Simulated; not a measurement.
The system is TiSi.

```
Ti Si
1.0
     3.79895    0.00000    0.00000
     0.00000    1.80670    2.13948
     0.00000   -1.80670    2.13948
Ti Si
1 1
Cartesian
  0.0000 0.0000 0.1919
  1.8995 0.0000 2.3819
```

The cell comes from a database or a generator and needn't be the stable form of this composition.

Program: an electronic-structure code. Alike in all runs: task band structure; potentials or basis built-in PAW; no spin polarisation; cell as given; k mesh 7 × 10 × 10; smearing fermi-dirac 0.05 eV.

Task: Order these runs on this cell by their pressure, lowest first.
A. level r2SCAN; cutoff (eV) 500
B. level LDA; cutoff (eV) 420
C. level PBEsol; cutoff (eV) 420
D. level BLYP; cutoff (eV) 420
E. level RPBE; cutoff (eV) 420

Result: B (-8.0 GPa), C (-4.5 GPa), A (-2.0 GPa), E (2.7 GPa), D (5.9 GPa).

Caveats: the PAW data sets come from PBE, with cores solved anew for the run's functional, which leaves a small shift of forces and pressure.

Runs at the PBE level aren't shown here.

Cost: 5 timed runs behind this (inputs of 2 atoms) needed 5 to 15 s of wall time each (median 5.2 s), on 2 threads of Arm Neoverse V1. For example: PBEsol band structure, 5 s; r2SCAN band structure, 15 s. Each time covers all that its run computed. The hosts were shared with other jobs. The program was a development build.
